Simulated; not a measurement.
Clean, relaxed (110) surface of Na, space group Im-3m (No. 229) (top face towards +c; atoms held fixed, by place in the list: 1):

```yaml
crystal:
  lattice:
    - [3.60904, 0.00000, 0.00000]
    - [-1.20301, 3.40264, 0.00000]
    - [0.00000, 0.00000, 22.89355]
  atoms:
    - { symbol: Na, position: [0.50000, 0.50000, 0.37128] }
    - { symbol: Na, position: [0.00000, 0.00000, 0.50000] }
    - { symbol: Na, position: [0.50000, 0.50000, 0.62872] }
```

All numbers below come from an electronic-structure code, DFT PBEsol, scalar-relativistic, plane waves, PAW. Plane waves to 420 eV, a k mesh through Γ of 9×9×1 on the computed 3-atom cell and Gaussian smearing (0.10 eV); no spin polarisation. A dipole correction removes the field between periodic images along c.

E_ads counts from the clean slab and the free adsorbate (spin-polarised where it has unpaired electrons); negative means bound. With the adsorbate the cell is lengthened along c to keep the vacuum.

Question: Cu (atom) is put at the hollow (Na-Na-Na) at (0.17, 0.83) site, one adsorbate per 12.3 Å². What structure does it relax to?

Answer: E_ads = -2.12 eV. Contacts: Cu–Na 2.74 Å.

```xyz
4
Lattice="3.6090 0.0000 0.0000 -1.2030 3.4026 0.0000 0.0000 0.0000 24.8935" Properties=species:S:1:pos:R:3 pbc="T T T"
Na    1.2030    1.7013    8.5000
Na    0.0633   -0.0448   11.3145
Na    1.2520    1.6667   14.3237
Cu   -0.7481    3.0810   16.0322
```

Each end is the local minimum or symmetric point that its start leads to. The slab is only 5.9 Å thick, so the energies aren't converged with thickness.

For at least one of the starts the bottom face's work function also shifts by over 0.1 eV: the slab is too thin to screen the adsorbate, so the work functions aren't converged with thickness.

The adsorbed runs have no spin polarisation, so weakly bound open-shell ends lie too high.

Wall time of the runs, where recorded: PBEsol cell relaxation, 6.1 s on one thread of Intel Xeon Platinum 8488C (Sapphire Rapids); PBEsol single point, 54 s on one thread (processor not recorded); PBEsol relaxation (4 runs, 3 to 4 atoms), 17 s to 2.7 min each on one thread (processor not recorded). The times give a sense of scale, and aren't a controlled comparison. Some hosts were shared, and the program was a development build.
